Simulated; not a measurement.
# Ta2O5: band structure with r2SCAN+U

Ta2O5:

```
Ta O
1.0
     3.84141    0.00000    0.00000
     0.00000    3.86272    0.00000
    -1.81894    0.00000    6.52896
Ta O
2 5
Cartesian
  0.9667 0.0000 1.3625
  1.0558 0.0000 5.1665
  1.0112 0.0000 3.2645
  2.8771 0.0000 0.8447
  -0.8547 0.0000 5.6843
  0.9311 1.9314 1.3167
  1.0914 1.9314 5.2123
```

The cell comes from a database or a generator and needn't be the stable form of this composition.

* Program: an electronic-structure code
* Task: band structure
* Functional: r2SCAN
* Potentials or basis: built-in PAW
* Cutoff: 500 eV (not typed: the program's choice for these potentials)
* k mesh: 7 × 7 × 4
* Occupations: fermi-dirac, width 0.05 eV
* Spin: no spin polarisation
* Hubbard terms: Ta d U = 6.2 eV
* Path: [["G", "Y", "H", "C", "E", "M1", "A", "X", "H1"], ["M", "D", "Z"], ["Y", "D"]]
* Points for each segment of the path: 10
* Hubbard projectors: ortho-atomic (the default)
* Double counting: fll (the default)

| Property | Result |
| --- | --- |
| Pressure | 2.4 GPa |
| Largest force | 0.191 eV/Å |
| Band gap on the k mesh | 3.69 eV, indirect (least direct gap 4.28 eV) |
| Band gap along the path | 3.63 eV, indirect (least direct gap 4.28 eV) |

Forces in eV/Å, atoms in the order of the input:
```
Ta  -0.041  0.000 -0.009
Ta   0.041  0.000  0.009
O    0.000  0.000  0.000
O    0.032  0.000 -0.188
O   -0.032  0.000  0.188
O    0.035  0.000 -0.008
O   -0.035  0.000  0.008
```

Stress tensor (GPa, compression positive):
```
 4.14  0.00 -0.10
 0.00  1.32  0.00
-0.10  0.00  1.71
```

Levels at the corners of the path, in eV from the valence-band top:
| point | band 24 | band 25 | band 26 | band 27 | band 28 | band 29 | band 30 | band 31 | band 32 | band 33 |
| --- | --- | --- | --- | --- | --- | --- | --- | --- | --- | --- |
| Γ | -1.10 | -1.07 | -0.83 | -0.76 | -0.62 | 3.66 | 4.03 | 4.14 | 5.42 | 5.46 |
| Y | -1.12 | -1.07 | -0.92 | -0.90 | -0.77 | 3.63 | 3.97 | 4.07 | 5.56 | 5.66 |
| H | -1.60 | -1.40 | -1.27 | -0.95 | -0.78 | 3.84 | 4.56 | 5.18 | 5.73 | 5.81 |
| C | -1.53 | -1.44 | -1.23 | -0.96 | -0.77 | 3.89 | 4.39 | 5.07 | 5.68 | 5.99 |
| E | -2.13 | -2.11 | -0.66 | -0.14 | 0.00 | 4.50 | 6.11 | 6.55 | 7.03 | 7.18 |
| M1 | -2.33 | -2.17 | -0.58 | -0.13 | -0.05 | 4.63 | 5.98 | 6.53 | 7.04 | 7.23 |
| A | -2.17 | -2.11 | -0.56 | -0.13 | -0.03 | 4.54 | 6.07 | 6.57 | 7.03 | 7.17 |
| X | -1.53 | -1.35 | -1.34 | -0.96 | -0.78 | 3.87 | 4.44 | 5.19 | 5.67 | 5.90 |
| H1 | -1.60 | -1.40 | -1.27 | -0.95 | -0.78 | 3.84 | 4.56 | 5.18 | 5.73 | 5.81 |
| M | -2.33 | -2.17 | -0.58 | -0.13 | -0.05 | 4.63 | 5.98 | 6.53 | 7.04 | 7.23 |
| D | -2.31 | -2.05 | -1.95 | -1.36 | -0.29 | 5.57 | 6.27 | 6.45 | 6.63 | 6.72 |
| Z | -2.24 | -2.06 | -2.02 | -1.69 | -0.29 | 5.54 | 6.47 | 6.69 | 6.73 | 7.09 |
| Y | -1.12 | -1.07 | -0.92 | -0.90 | -0.77 | 3.63 | 3.97 | 4.07 | 5.56 | 5.66 |
| D | -2.31 | -2.05 | -1.95 | -1.36 | -0.29 | 5.57 | 6.27 | 6.45 | 6.63 | 6.72 |

Eigenvalues of the final occupation matrices:
```csv
site,spin,trace,eigenvalues
site 1,1,1.26,0.18 0.22 0.22 0.30 0.34
site 2,1,1.26,0.18 0.22 0.22 0.30 0.34
```

It took 18 s on 4 threads of Arm Neoverse V2, with other jobs on the host, peak memory 1 GiB.

Caveat: the k mesh misses the band edges, so the gap on the mesh is wider than the one along the path; spin-orbit coupling is left out, which moves the levels of the heavy elements; the PAW data sets come from PBE, with cores solved anew for the run's functional, which leaves a small shift of forces and pressure.
